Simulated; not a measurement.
## CuPd: levels along high-symmetry lines

```yaml
crystal:
  lattice:
    - [2.98042, 0.00000, 0.00000]
    - [0.00000, 2.98042, 0.00000]
    - [0.00000, 0.00000, 2.98042]
  atoms:
    - { symbol: Cu, position: [0.00000, 0.00000, 0.00000] }
    - { symbol: Pd, position: [0.50000, 0.50000, 0.50000] }
```

Atoms are numbered in the order listed.

The cell is the one relaxed in the Materials Project (mp-1018029), not relaxed further here; entries there can be hypothetical.

Spin polarisation is left out, and whether a magnetic state lies lower isn't shown here.

These are results of an electronic-structure code, DFT, PBEsol, all-electron LAPW, scalar-relativistic, not measurements.

Settings: a Γ-centred 12×12×12 k mesh, Fermi–Dirac smearing of 0.08 eV, basis error target 0.25 meV/atom, no spin polarisation.

Points in fractions of the reciprocal vectors of this cell: Γ (0, 0, 0), X (0, 0.5, 0), M (0.5, 0.5, 0), R (0.5, 0.5, 0.5). The path joins them by straight lines in the order Γ–X–M–Γ–R–X–R–M; legs that retrace an earlier one aren't tabulated. Energies are in eV from the Fermi level.

Task: Is there a gap?

Result: none: with an odd electron count and no spin polarisation the bands can't all be full, a metal in this set-up (spin order or a larger cell could open a gap).

Task: List the levels between -20 and 9 eV at the symmetry points.

Result: 
Γ: -7.92, -4.61 (×2), -2.48 (×3), -1.13 (×2), -0.15 (×3), 8.88 (×3)
X: -4.63, -4.07, -3.29, -2.48, -2.19 (×2), -2.00 (×2), -1.63, -1.06, -0.63, 1.08
M: -5.31, -4.45, -3.46 (×2), -1.30, -1.27, -1.05, -0.28, 0.01 (×2), 0.75 (×2), 6.77, 6.88
R: -3.97 (×3), -2.68 (×3), -1.25 (×2), -0.22 (×2), 6.33, 7.90 (×3)

Time and hardware: the run behind this (2 atoms in its input) took 45 s on one thread (processor not recorded). The program was a development build.
